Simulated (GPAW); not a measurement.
Set up this calculation in GPAW 26.7.0, as an ASE script.

```yaml
Task: single point
Functional: PBE
Potentials_or_basis: GPAW PAW data sets (gpaw-data 1.2.1)
Cutoff: 600 eV
Basis: pw
k_mesh: 9 × 9 × 9
Occupations: fermi-dirac, width 0.05 eV
Spin: no spin polarisation
Maxiter: 150
```

Crystal: TiZn.

```xyz
2
Lattice="3.1237 0.0000 0.0000 0.0000 3.1237 0.0000 0.0000 0.0000 3.1237" Properties=species:S:1:pos:R:3 pbc="T T T"
Ti    2.1124    1.4868    1.7882
Zn    2.5732    0.0751    2.8974
```

The cell comes from a database or a generator and needn't be the stable form of this composition.

The cell isn't the ideal one: atom 2 moved 1.20 Å.

The input as run:

run.py

```python
from ase import Atoms
from ase.dft.bandgap import bandgap
from ase.io import write
from ase.units import Bohr, GPa
from gpaw import GPAW, PW
from gpaw.elf import elf_from_dft_calculation

atoms = Atoms(['Ti', 'Zn'],
              cell=[[3.12374757, 0.0, 0.0],
                    [0.0, 3.12374757, 0.0],
                    [0.0, 0.0, 3.12374757]],
              scaled_positions=[[0.67625317, 0.47595215, 0.57245748],
                                [0.82374683, 0.02404785, 0.92754252]],
              pbc=True)

calc = GPAW(mode=PW(600),
            xc='PBE',
            kpts={'size': (9, 9, 9), 'gamma': True},
            occupations={'name': 'fermi-dirac', 'width': 0.05},
            nbands=23,
            convergence={'density': 1e-05, 'energy': 1e-05},
            maxiter=150,
            txt='gpaw.txt')
atoms.calc = calc
energy = atoms.get_potential_energy()
forces = atoms.get_forces()
stress = atoms.get_stress()
calc.write('gs.gpw')
write('result.traj', atoms)
print(f'Energy: {energy:.6f} eV')
print('Forces (eV/A):')
print(forces.round(4))
print('Stress (GPa):', (stress / GPa).round(3))
print('Fermi level:', round(calc.get_fermi_level(), 4), 'eV')
print(f'Gap: {bandgap(calc)[0]:.4f} eV, direct: {bandgap(calc, direct=True)[0]:.4f} eV')

# fields on the real-space grid
write('density.cube', atoms, data=calc.get_pseudo_density() * Bohr**3)
write('potential.cube', atoms, data=calc.get_electrostatic_potential())
write('elf.cube', atoms, data=elf_from_dft_calculation(calc).data)
```

Potentials or basis: GPAW PAW data sets (gpaw-data 1.2.1), pw.

Launch:

```bash
$ OMP_NUM_THREADS=1 python run.py
```

It gave:

| Item | Value |
| --- | --- |
| Pressure | 60.2 GPa |
| Largest force | 12.351 eV/Å |
| Band gap on the k mesh | none (metal or under the smearing width) |

Caveat: the pressure on the cell as given is tens of GPa; forces of over 1 eV/Å show positions far from the minimum, so gaps and moduli don't describe the material at rest.

It took 3.1 min on 1 thread of Arm Neoverse V1, with other jobs on the host, peak memory 0.35 GiB.
